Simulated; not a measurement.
LaSi3Rh:

```xyz
5
Lattice="-2.1349 2.1349 4.9346 2.1349 -2.1349 4.9346 2.1349 2.1349 -4.9346" Properties=species:S:1:pos:R:3 pbc="T T T"
La    0.0000    0.0000    9.8643
Rh    0.0000    0.0000    6.4597
Si    0.0000    2.1349    2.5859
Si    2.1349    0.0000    2.5859
Si    0.0000    0.0000    4.0655
```

The cell is a database's computed one.

| Quantity | Value |
| --- | --- |
| Program | unnamed code |
| Task | relaxation of cell and atoms |
| Functional | PBEsol |
| Potentials or basis | built-in PAW |
| Cutoff | 420 eV (not typed: the program's choice for these potentials) |
| k mesh | 9 × 9 × 9 |
| Occupations | fermi-dirac, width 0.05 eV |
| Spin | no spin polarisation |

At the start: volume 17.99 Å³/atom.

Question: Where does the relaxation end?

Answer: It ends after 4 steps and the volume is 17.61 Å³/atom (-2.1 %); space group I4mm (No. 107, to 0.05 Å).

The path:
```
step  energy change (eV)  largest force (eV/Å)  volume (Å³)
   1              0.0000                0.1063        89.96
   2             -0.0166                0.0238        87.53
   3             -0.0176                0.0099        88.03
   4             -0.0172                0.0097        88.03
```

Final structure:
```cif
data_structure
_symmetry_space_group_name_H-M 'P 1'
_symmetry_Int_Tables_number 1
_cell_length_a 5.7419
_cell_length_b 5.7419
_cell_length_c 5.7419
_cell_angle_alpha 136.668
_cell_angle_beta 136.668
_cell_angle_gamma 62.950
_cell_volume 88.03
loop_
_atom_site_label
_atom_site_type_symbol
_atom_site_fract_x
_atom_site_fract_y
_atom_site_fract_z
_atom_site_occupancy
La1 La 0.99977 0.99977 0.00000 1
Rh1 Rh 0.65409 0.65409 0.00000 1
Si1 Si 0.76203 0.26203 0.50000 1
Si2 Si 0.26203 0.76203 0.50000 1
Si3 Si 0.41208 0.41208 0.00000 1
```

Caveat: the plane-wave basis is chosen anew once the cell has moved, so the energies of steps on either side of that aren't comparable; the PAW data sets come from PBE, with cores solved anew for the run's functional, which leaves a small shift of forces and pressure.

Time and hardware: a run of the PBEsol cell relaxation behind this (5 atoms in its input) took 59 s (wall time) on one thread of Intel Xeon at 2.3 GHz, with a peak memory of 0.5 GiB. The command was `dft run input.yaml --threads 1 --pin off --max-ram 3584MiB --backend cpu --events-out ev --progress --plain --runs-dir out`. The host was shared, so the time is rough. The program was a development build.
